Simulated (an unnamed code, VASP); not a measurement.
# Two plane-wave programs on TaC

Contents of INCAR:

```
SYSTEM = TaC
PREC = Accurate
ENCUT = 520
EDIFF = 1E-6
ISMEAR = 1
SIGMA = 0.1
LREAL = .False.
LASPH = .True.
NELM = 80
ALGO = Fast
ISIF = 2
LWAVE = .False.
LCHARG = .True.
GGA = PE
LELF = .True.
LVHAR = .True.
NBANDS = 14
```

Contents of KPOINTS:

```
regular mesh
0
Gamma
  9 9 9
  0 0 0
```

POSCAR

```
TaC
1.0
   -0.0666900000      2.1896550000      2.1896550000
    2.1896550000     -0.0666900000      2.1896550000
    2.1896550000      2.1896550000     -0.0666900000
Ta C
1 1
Direct
    0.0000000000      0.0000000000      0.0000000000
    0.5000000000      0.5000000000      0.5000000000
```

Input for the unnamed code:

```yaml
crystal:
  lattice:
    - [-0.06669, 2.1896549999999997, 2.1896549999999997]
    - [2.1896549999999997, -0.06669, 2.1896549999999997]
    - [2.1896549999999997, 2.1896549999999997, -0.06669]
  atoms:
    - { symbol: Ta, position: [0.0, 0.0, 0.0] }
    - { symbol: C, position: [0.5, 0.5, 0.5] }
basis:
  ecutwfc: 510.0
kpoints:
  mp_grid:
    grid: [9, 9, 9]
scf:
  occupations:
    method: cold
    width: 0.1
output:
  stress: true
```

Alike in both runs: task single point; functional PBE; k mesh 9 × 9 × 9; no spin polarisation.

```csv
,VASP,unnamed code
version,VASP 6.6.1,unnamed code
potentials or method,"VASP PAW PBE potentials, release 64 (Ta_pv, C)","plane waves, PAW"
plane-wave cutoff (eV),520,510
occupations,"methfessel-paxton of order 1, width 0.1 eV","cold, width 0.1 eV"
valence electrons in the cell,15,17
```

|  | VASP | unnamed code | unnamed code less VASP |
| --- | --- | --- | --- |
| pressure (GPa) | 7.9 | 7.1 | -0.77 |
| largest component of the traceless stress (GPa) | 4.77 | 4.84 | +0.067 |

The two sets of potentials don't hold the same shells in valence.

The runs have no spin-orbit coupling, so splittings on Ta are missing.
